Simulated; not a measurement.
**Calculated gradients around a point defect for PbSe with Cs replacing Pb**

Defect: Cs replacing Pb, cell charge -1, 54 atoms; a supercell of PbSe (rock salt type, Fm-3m) built from a COD entry, with the ions relaxed around the defect (PBE).

```
Cs Pb Se
1.0
     0.00000    9.18195    9.18195
     9.18195    0.00000    9.18195
     9.18195    9.18195    0.00000
Cs Pb Se
1 26 27
Direct
  0.00000 0.00000 0.00000
  0.00000 0.00000 0.33251
  0.00000 0.00000 0.66749
  0.00000 0.33251 0.00000
  0.99887 0.33371 0.33371
  0.00000 0.33251 0.66749
  0.00000 0.66749 0.00000
  0.00000 0.66749 0.33251
  0.00113 0.66629 0.66629
  0.33251 0.00000 0.00000
  0.33371 0.99887 0.33371
  0.33251 0.00000 0.66749
  0.33371 0.33371 0.99887
  0.33371 0.33371 0.33371
  0.33612 0.33612 0.66388
  0.33251 0.66749 0.00000
  0.33612 0.66388 0.33612
  0.33612 0.66388 0.66388
  0.66749 0.00000 0.00000
  0.66749 0.00000 0.33251
  0.66629 0.00113 0.66629
  0.66749 0.33251 0.00000
  0.66388 0.33612 0.33612
  0.66388 0.33612 0.66388
  0.66629 0.66629 0.00113
  0.66388 0.66388 0.33612
  0.66629 0.66629 0.66629
  0.16698 0.16698 0.16698
  0.16698 0.16698 0.49905
  0.17779 0.17779 0.82221
  0.16698 0.49905 0.16698
  0.16482 0.50000 0.50000
  0.16482 0.50000 0.83518
  0.17779 0.82221 0.17779
  0.16482 0.83518 0.50000
  0.17779 0.82221 0.82221
  0.49905 0.16698 0.16698
  0.50000 0.16482 0.50000
  0.50000 0.16482 0.83518
  0.50000 0.50000 0.16482
  0.50000 0.50000 0.50000
  0.50000 0.50000 0.83518
  0.50000 0.83518 0.16482
  0.50000 0.83518 0.50000
  0.50095 0.83302 0.83302
  0.82221 0.17779 0.17779
  0.83518 0.16482 0.50000
  0.82221 0.17779 0.82221
  0.83518 0.50000 0.16482
  0.83518 0.50000 0.50000
  0.83302 0.50095 0.83302
  0.82221 0.82221 0.17779
  0.83302 0.83302 0.50095
  0.83302 0.83302 0.83302
```

Sites (sets of like atoms) are named by element and the number of their first atom in this list.

The defect sits at fractional position (0.0000, 0.0000, 0.0000).

Level of theory: DFT, PBE, plane waves and PAW, scalar-relativistic, 420 eV cutoff, Γ-centred 2×2×2 k-points, Fermi–Dirac smearing 0.01 eV, cell charge -1.

C_Q = eQV_zz/h, which is 24.18 MHz for Q = 1 b and V_zz = 10²¹ V/m²; η = (V_xx − V_yy)/V_zz.

Moments used: Q(133Cs) = -3.430 mb. A dash for C_Q marks nuclei without such a moment.

**Question.** What gradients do the nuclei at and around the defect feel?

**Answer.** The run is not spin-polarised.

```csv
site,atoms alike,distance (Å),to the next image (Å),V_zz (10²¹ V/m²),η,C_Q (MHz)
Cs,1,0.00,12.99,0.00,–,0
Se30,6,3.26,10.92,-9.70,0.00,–
Pb2,12,4.32,8.67,1.92,0.99,–
Se28,8,5.31,9.18,0.24,0.00,–
Pb15,6,6.17,9.66,-14.70,0.00,–
Se32,12,6.84,6.84,-1.46,0.28,–
Pb5,8,7.50,7.50,0.13,0.00,–
Se41,1,9.18,9.18,0.00,–,–
```

In the pure host every site is cubic and has no gradient, so all of these come from the defect and its images.

The impurity has 6 Se at 3.26 Å.

The defect repeats with the cell of 54 atoms, so it feels its images. Se32, Pb5 and Se41 lie about as near to a second image as to the first, so V_zz and η there (zeros too) aren't those beside a lone defect. The relaxation keeps the site symmetry m-3m of the start, so the impurity can't leave its site; a start off the site could end lower. A uniform background compensates the cell's charge. Spin–orbit coupling is left out, which by the program's warning shifts gradients at and beside heavy atoms such as Pb by some per cent, and by up to a factor of two. With a gap of 0.5 eV on this mesh, small gradients can still move by 0.1 × 10²¹ V/m² or more as the k-mesh gets denser. Where η is near 1 the sign of V_zz means little.

The relaxation (4 steps) took 5.2 min of wall time (20 min of CPU time) and 7.7 GiB at its peak, on 4 threads of Arm Neoverse V1 (aarch64; 8 cores open to the job, memory cap 10.0 GiB, no GPU), a shared host with a load of 0.7 a core.
